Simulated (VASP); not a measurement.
# Mo4P3 in VASP: notebook

One slab, Mo4P3, is run at these levels: PBE+U, PBE; tasks: density of states.

Everything below comes from runs of VASP 6.6.1. Logs are shortened: lines on timing, memory, paths and dates and some standing lists are left out, and cuts for length are marked.

### 1 Starting point

The cell holds a slab with vacuum, 7 atoms: a = 3.223 Å, b = 3.223 Å, c = 24.573 Å, α = 90.00°, β = 90.00°, γ = 120.00°.

### 2 Density of states, PBE+U

Input file POSCAR:

```
Mo4P3
1.0
    3.2230000534      0.0000000000      0.0000000000
   -1.6115000267      2.7911999227      0.0000000000
    0.0000000000      0.0000000000     24.5730000000
Mo P
4 3
Direct
    0.0000000000      0.0000000000      0.3052130387
    0.0000000000      0.0000000000      0.4350710129
    0.0000000000      0.0000000000      0.5649289871
    0.0000000000      0.0000000000      0.6947869613
    0.3333333333      0.6666666666      0.3701420258
    0.3333333333      0.6666666666      0.5000000000
    0.3333333333      0.6666666666      0.6298579742
```

Input file INCAR.step1:

```
PREC = Accurate
ENCUT = 520
EDIFF = 1E-7
ISMEAR = -1
SIGMA = 0.05
LREAL = F
LASPH = T
NELM = 80
ALGO = Fast
ISIF = 2
LWAVE = F
LCHARG = T
LMAXMIX = 4
LDAU = T
LDAUTYPE = 2
LDAUL = 2 -1
LDAUU = 6 0
LDAUJ = 0 0
LDAUPRINT = 1
LDIPOL = T
IDIPOL = 3
DIPOL = 0.5 0.5 0.500
GGA = PE
```

Input file KPOINTS.step1:

```
Automatic mesh
0
Gamma
  7 7 1
```

Input file INCAR.step2:

```
PREC = Accurate
ENCUT = 520
EDIFF = 1E-7
ISMEAR = -5
SIGMA = 0.05
LREAL = F
LASPH = T
NELM = 80
ALGO = Fast
ISIF = 2
LWAVE = F
LCHARG = F
LMAXMIX = 4
LDAU = T
LDAUTYPE = 2
LDAUL = 2 -1
LDAUU = 6 0
LDAUJ = 0 0
LDAUPRINT = 1
LDIPOL = T
IDIPOL = 3
DIPOL = 0.5 0.5 0.500
GGA = PE
LORBIT = 10
NEDOS = 1001
ICHARG = 11
```

Input file KPOINTS.step2:

```
Automatic mesh
0
Gamma
  11 11 1
```

Potentials or basis: VASP PAW PBE potentials, release 64 (Mo_sv, P).

Launch:

```console
$ cat potpaw_PBE.64/Mo_sv/POTCAR potpaw_PBE.64/P/POTCAR > POTCAR
$ cp INCAR.step1 INCAR
$ cp KPOINTS.step1 KPOINTS
$ mpirun -np 1 vasp_std > vasp.out
$ cp INCAR.step2 INCAR
$ cp KPOINTS.step2 KPOINTS
$ mpirun -np 1 vasp_std > vasp.out
```

OUTCAR:

```text
PREC = Accurate
   ENCUT = 520
   EDIFF = 1E-7
   ISMEAR = -5
   LREAL = F
   LASPH = T
   NELM = 80
   ISIF = 2
   GGA = PE
   LORBIT = 10
   ICHARG = 11

 ion  position               nearest neighbor table
   1  0.000  0.000  0.305-   5 2.45   5 2.45   5 2.45   2 3.19
   2  0.000  0.000  0.435-   6 2.45   5 2.45   6 2.45   6 2.45   5 2.45   5 2.45   3 3.19   1 3.19

   3  0.000  0.000  0.565-   6 2.45   7 2.45   6 2.45   6 2.45   7 2.45   7 2.45   2 3.19   4 3.19

   4  0.000  0.000  0.695-   7 2.45   7 2.45   7 2.45   3 3.19
   5  0.333  0.667  0.370-   1 2.45   2 2.45   1 2.45   1 2.45   2 2.45   2 2.45
   6  0.333  0.667  0.500-   2 2.45   3 2.45   2 2.45   3 2.45   2 2.45   3 2.45
   7  0.333  0.667  0.630-   4 2.45   3 2.45   4 2.45   4 2.45   3 2.45   3 2.45

  LATTYP: Found a hexagonal cell.
 ALAT       =     3.2230000534
 C/A-ratio  =     7.6242629826

  Lattice vectors:

 A1 = (   3.2230000534,   0.0000000000,   0.0000000000)
 A2 = (  -1.6115000267,   2.7911999227,   0.0000000000)
 A3 = (   0.0000000000,   0.0000000000,  24.5730000000)

Analysis of symmetry for initial positions (statically):
=====================================================================
 Subroutine PRICEL returns:
 Original cell was already a primitive cell.

 Routine SETGRP: Setting up the symmetry group for a
 hexagonal supercell.

 Subroutine GETGRP returns: Found 12 space group operations
 (whereof 12 operations were pure point group operations)
 out of a pool of 24 trial point group operations.

The static configuration has the point symmetry D_3h.

Analysis of symmetry for dynamics (positions and initial velocities):
=====================================================================
 Subroutine PRICEL returns:
 Original cell was already a primitive cell.

 Routine SETGRP: Setting up the symmetry group for a
 hexagonal supercell.

 Subroutine GETGRP returns: Found 12 space group operations
 (whereof 12 operations were pure point group operations)
 out of a pool of 24 trial point group operations.
[... 272 lines left out ...]
  o =  0.3295  v =  0.0000  0.0000  0.0000  0.0000  0.0000 -0.0000 -0.2966  0.0000  0.0000  0.9550      0.0000  0.0000  0.0000  0.0000  0.0000  0.0000  0.0000  0.0000  0.0000  0.0000
  o =  0.3295  v = -0.0000 -0.2966  0.0000  0.0000  0.9550  0.0000  0.0000  0.0000  0.0000  0.0000      0.0000  0.0000  0.0000  0.0000  0.0000  0.0000  0.0000  0.0000  0.0000  0.0000
  o =  0.5404  v = -0.2966  0.0000  0.0000 -0.9550  0.0000  0.0000  0.0000  0.0000  0.0000  0.0000      0.0000  0.0000  0.0000  0.0000  0.0000  0.0000  0.0000  0.0000  0.0000  0.0000
  o =  0.5404  v =  0.0000  0.0000  0.0000  0.0000  0.0000 -0.2966  0.0000  0.0000 -0.9550  0.0000      0.0000  0.0000  0.0000  0.0000  0.0000  0.0000  0.0000  0.0000  0.0000  0.0000
  o =  0.5404  v = -0.0000 -0.9550 -0.0000 -0.0000 -0.2966  0.0000  0.0000  0.0000  0.0000  0.0000      0.0000  0.0000  0.0000  0.0000  0.0000  0.0000  0.0000  0.0000  0.0000  0.0000
  o =  0.5404  v =  0.0000  0.0000  0.0000  0.0000  0.0000 -0.0000 -0.9550 -0.0000 -0.0000 -0.2966      0.0000  0.0000  0.0000  0.0000  0.0000  0.0000  0.0000  0.0000  0.0000  0.0000

 number of electron      70.9999997 magnetization

 dipolmoment           0.000000      0.000000      0.000000 electrons x Angstroem

 Free energy of the ion-electron system (eV)
  ---------------------------------------------------
  ext. energy  EPLUGINS =         0.00000000
  ---------------------------------------------------
  free energy    TOTEN  =       -32.18590901 eV

  energy without entropy =      -32.18590901  energy(sigma->0) =      -32.18590901

 E-fermi :   3.2603     XC(G=0):  -6.8004

 val. band max:        3.2901072729   @ k =   0.4545  -0.0000   0.0000
 cond. band min:       3.2886391595   @ k =   0.2727   0.0909   0.0000
 fundamental gap:     -0.0014681134
 Fermi energy:         3.2602827093

 k-point     1 :       0.0000    0.0000    0.0000
  band No.  band energies     occupation
      1     -58.1194      2.00000
      2     -58.1094      2.00000
      3     -57.9999      2.00000
      4     -57.9999      2.00000
      5     -32.4151      2.00000
      6     -32.3091      2.00000
[... 709 lines left out ...]
     41       5.9799      0.00000
     42       6.1355      0.00000

------------------------ aborting loop because EDIFF is reached ----------------------------------------

 vacuum level on the upper side and lower side of the slab       (xc-potential included)        -0.091        -0.091

  FORCE on cell =-STRESS in cart. coord.  units (eV):
  Direction    XX          YY          ZZ          XY          YZ          ZX
  --------------------------------------------------------------------------------------
  -------------------------------------------------------------------------------------
  Total       -4.0112916     -4.0112916      2.8410841      0.0000000      0.0000000     -0.0000000
  in kB      -29.0727008    -29.0727008     20.5913696      0.0000000      0.0000000     -0.0000000
  external PRESSURE =     -12.5180107 kB  Pullay stress =       0.0000000 kB

 VOLUME and BASIS-vectors are now :
 -----------------------------------------------------------------------------
  energy-cutoff  :      520.00
  volume of cell :      221.06
      direct lattice vectors                 reciprocal lattice vectors
     3.223000053  0.000000000  0.000000000     0.310269930  0.179134427  0.000000000
    -1.611500027  2.791199923  0.000000000     0.000000000  0.358268855  0.000000000
     0.000000000  0.000000000 24.573000000     0.000000000  0.000000000  0.040695072

 POSITION                                       TOTAL-FORCE (eV/Angst)
 -----------------------------------------------------------------------------------
      0.00000      0.00000      7.50000         0.000000     -0.000000      1.052374
      0.00000      0.00000     10.69100        -0.000000      0.000000      0.698298
      0.00000      0.00000     13.88200        -0.000000     -0.000000     -0.698298
      0.00000      0.00000     17.07300         0.000000     -0.000000     -1.052374
     -0.00000      1.86080      9.09550        -0.000000     -0.000000     -2.422238
     -0.00000      1.86080     12.28650         0.000000     -0.000000      0.000000
     -0.00000      1.86080     15.47750        -0.000000     -0.000000      2.422238
 -----------------------------------------------------------------------------------
    total drift:                               -0.000150      0.000086      0.000000

  FREE ENERGIE OF THE ION-ELECTRON SYSTEM (eV)
  ---------------------------------------------------
  free  energy   TOTEN  =       -32.1859090097 eV

  energy  without entropy=      -32.1859090097  energy(sigma->0) =      -32.18590901

 vacuum level on the upper side and lower side of the slab         7.399         7.399

 total charge

# of ion       s       p       d       tot
------------------------------------------
    1        2.280   6.131   3.756  12.167
    2        2.288   6.206   4.020  12.514
    3        2.288   6.206   4.020  12.514
    4        2.280   6.131   3.756  12.167
    5        1.010   1.484   0.000   2.494
    6        1.014   1.508   0.000   2.522
    7        1.010   1.484   0.000   2.494
--------------------------------------------------
tot         12.170  29.149  15.553  56.872
```

Run time: 2.7 min. Hardware: 1 thread of Intel Xeon 6975P-C (Granite Rapids), shared host; peak memory 0.35 GiB.

Results:

```yaml
Valence_electrons_inside_the_program's_atomic_spheres: Mo 12.17, 12.51; P 2.49, 2.52
```

States per cell in windows of 1 eV (zero at the Fermi level; states under -8 eV left out):
```tsv
from (eV)	total	Mo1_d	Mo4_d	Mo2_d	Mo3_d	P6_p	P5_p
-8.0	0.02	0.00	0.00	0.00	0.00	0.00	0.00
-7.0	2.76	0.05	0.05	0.21	0.21	0.32	0.16
-6.0	4.04	0.13	0.13	0.35	0.35	0.29	0.33
-5.0	4.04	0.22	0.22	0.43	0.43	0.24	0.36
-4.0	5.63	0.39	0.39	0.67	0.67	0.46	0.41
-3.0	2.67	0.23	0.23	0.43	0.43	0.13	0.15
-2.0	7.31	1.05	1.05	1.10	1.10	0.07	0.05
-1.0	8.48	1.92	1.92	0.92	0.92	0.03	0.04
0.0	3.29	0.68	0.68	0.41	0.41	0.07	0.03
1.0	4.72	0.96	0.96	0.57	0.57	0.06	0.06
2.0	5.63	1.02	1.02	0.97	0.97	0.09	0.07
3.0	0.00	0.00	0.00	0.00	0.00	0.00	0.00
4.0	0.00	0.00	0.00	0.00	0.00	0.00	0.00
5.0	0.00	0.00	0.00	0.00	0.00	0.00	0.00
```

Eigenvalues of the final occupation matrices:
```csv
site,spin,trace,eigenvalues
site 1 d,1,1.90,0.16 0.33 0.33 0.54 0.54
site 1 d,2,1.90,0.16 0.33 0.33 0.54 0.54
site 2 d,1,2.04,0.28 0.37 0.37 0.51 0.51
site 2 d,2,2.04,0.28 0.37 0.37 0.51 0.51
site 3 d,1,2.04,0.28 0.37 0.37 0.51 0.51
site 3 d,2,2.04,0.28 0.37 0.37 0.51 0.51
site 4 d,1,1.90,0.16 0.33 0.33 0.54 0.54
site 4 d,2,1.90,0.16 0.33 0.33 0.54 0.54
```

Caveat: U without spin polarisation on a metal has little footing; the U is typed as a test and isn't derived for this compound; tetrahedron occupations give inexact forces and stress in metals.

### 3 Density of states, PBE+U

POSCAR is that of step 2.

INCAR.step1, as its differences from that of step 2:

```diff
@@ -16,3 +16,3 @@
 LDAUL = 2 -1
-LDAUU = 6 0
+LDAUU = 8 0
 LDAUJ = 0 0
```

KPOINTS.step1 is that of step 2.

INCAR.step2, as its differences from that of step 2:

```diff
@@ -16,3 +16,3 @@
 LDAUL = 2 -1
-LDAUU = 6 0
+LDAUU = 8 0
 LDAUJ = 0 0
```

KPOINTS.step2 is that of step 2.

Potentials or basis: VASP PAW PBE potentials, release 64 (Mo_sv, P).

Launch:

```console
$ cat potpaw_PBE.64/Mo_sv/POTCAR potpaw_PBE.64/P/POTCAR > POTCAR
$ cp INCAR.step1 INCAR
$ cp KPOINTS.step1 KPOINTS
$ mpirun -np 1 vasp_std > vasp.out
$ cp INCAR.step2 INCAR
$ cp KPOINTS.step2 KPOINTS
$ mpirun -np 1 vasp_std > vasp.out
```

It took 3.4 min on 1 thread of Intel Xeon 6975P-C (Granite Rapids), shared host; peak memory 0.36 GiB.

The run converged. Its results:

```yaml
Valence_electrons_inside_the_program's_atomic_spheres: Mo 12.19, 12.49; P 2.48, 2.52
```

Levels at points of the mesh, in eV from the Fermi level:
```csv
k point,band 31,band 32,band 33,band 34,band 35,band 36,band 37,band 38,band 39,band 40
"(0.00, 0.00, 0.00)",-1.23,-1.04,-1.04,-0.45,-0.45,0.15,0.19,0.42,0.62,0.62
```

States per cell in windows of 1 eV (zero at the Fermi level; states under -8 eV left out):
| from (eV) | total | Mo1_d | Mo4_d | Mo2_d | Mo3_d | P6_p | P5_p |
| --- | --- | --- | --- | --- | --- | --- | --- |
| -8.0 | 0.07 | 0.00 | 0.00 | 0.00 | 0.00 | 0.01 | 0.00 |
| -7.0 | 3.26 | 0.09 | 0.09 | 0.25 | 0.25 | 0.35 | 0.20 |
| -6.0 | 3.54 | 0.14 | 0.14 | 0.29 | 0.29 | 0.21 | 0.31 |
| -5.0 | 5.10 | 0.32 | 0.32 | 0.59 | 0.59 | 0.36 | 0.43 |
| -4.0 | 4.83 | 0.45 | 0.45 | 0.50 | 0.50 | 0.37 | 0.36 |
| -3.0 | 2.69 | 0.27 | 0.27 | 0.41 | 0.41 | 0.19 | 0.12 |
| -2.0 | 6.92 | 0.92 | 0.92 | 1.11 | 1.11 | 0.04 | 0.04 |
| -1.0 | 8.85 | 1.92 | 1.92 | 0.90 | 0.90 | 0.04 | 0.05 |
| 0.0 | 2.98 | 0.50 | 0.50 | 0.40 | 0.40 | 0.11 | 0.06 |
| 1.0 | 3.46 | 0.63 | 0.63 | 0.46 | 0.46 | 0.05 | 0.05 |
| 2.0 | 6.22 | 0.84 | 0.84 | 1.09 | 1.09 | 0.11 | 0.09 |
| 3.0 | 1.05 | 0.17 | 0.17 | 0.20 | 0.20 | 0.01 | 0.02 |
| 4.0 | 0.00 | 0.00 | 0.00 | 0.00 | 0.00 | 0.00 | 0.00 |
| 5.0 | 0.00 | 0.00 | 0.00 | 0.00 | 0.00 | 0.00 | 0.00 |

Eigenvalues of the final occupation matrices:
| site | spin | trace | eigenvalues |
| --- | --- | --- | --- |
| site 1 d | 1 | 1.90 | 0.12 0.25 0.25 0.64 0.64 |
| site 1 d | 2 | 1.90 | 0.12 0.25 0.25 0.64 0.64 |
| site 2 d | 1 | 2.02 | 0.26 0.36 0.36 0.52 0.52 |
| site 2 d | 2 | 2.02 | 0.26 0.36 0.36 0.52 0.52 |
| site 3 d | 1 | 2.02 | 0.26 0.36 0.36 0.52 0.52 |
| site 3 d | 2 | 2.02 | 0.26 0.36 0.36 0.52 0.52 |
| site 4 d | 1 | 1.90 | 0.12 0.25 0.25 0.64 0.64 |
| site 4 d | 2 | 1.90 | 0.12 0.25 0.25 0.64 0.64 |

Caveat: U without spin polarisation on a metal has little footing; the U is typed as a test and isn't derived for this compound; tetrahedron occupations give inexact forces and stress in metals.

### 4 Density of states, PBE

POSCAR is that of step 3.

Input file INCAR.step1:

```
SYSTEM = Mo4P3
PREC = Low ; ENCUT = 300
EDIFF = 1E-7 ; ISMEAR = -1
SIGMA = 0.05 ; LREAL = .False.
LASPH = .True. ; NELM = 80
ALGO = Fast ; ISIF = 2
LWAVE = .False. ; LCHARG = .True.
LMAXMIX = 4 ; LDIPOL = .True.
IDIPOL = 3 ; DIPOL = 0.5 0.5 0.500
GGA = PE
```

Input file KPOINTS.step1:

```
Automatic mesh
0
Gamma
  7 7 1
  0 0 0
```

Input file INCAR.step2:

```
SYSTEM = Mo4P3
PREC = Low ; ENCUT = 300
EDIFF = 1E-7 ; ISMEAR = -5
SIGMA = 0.05 ; LREAL = .False.
LASPH = .True. ; NELM = 80
ALGO = Fast ; ISIF = 2
LWAVE = .False. ; LCHARG = .False.
LMAXMIX = 4 ; LDIPOL = .True.
IDIPOL = 3 ; DIPOL = 0.5 0.5 0.500
GGA = PE ; LORBIT = 10
NEDOS = 1001 ; ICHARG = 11
```

Input file KPOINTS.step2:

```
Automatic mesh
0
Gamma
  11 11 1
  0 0 0
```

Launch:

```console
$ cat potpaw_PBE.64/Mo_sv/POTCAR potpaw_PBE.64/P/POTCAR > POTCAR
$ cp INCAR.step1 INCAR
$ cp KPOINTS.step1 KPOINTS
$ mpirun -np 1 vasp_std > vasp.out
$ cp INCAR.step2 INCAR
$ cp KPOINTS.step2 KPOINTS
$ mpirun -np 1 vasp_std > vasp.out
```

It took 48 s on 1 thread of Intel Xeon 6975P-C (Granite Rapids), shared host; peak memory 0.15 GiB.

These settings aren't checked as converged: the numbers below hold their error.

What came out:

| Quantity | Value |
| --- | --- |
| Valence electrons inside the program's atomic spheres | Mo 12.26, 12.55; P 2.50, 2.53 |

Caveat: the cutoff is under 1.25 times the usual one of these potentials, so pressure, stress and relaxed cells hold a basis-set (Pulay) error; tetrahedron occupations give inexact forces and stress in metals.
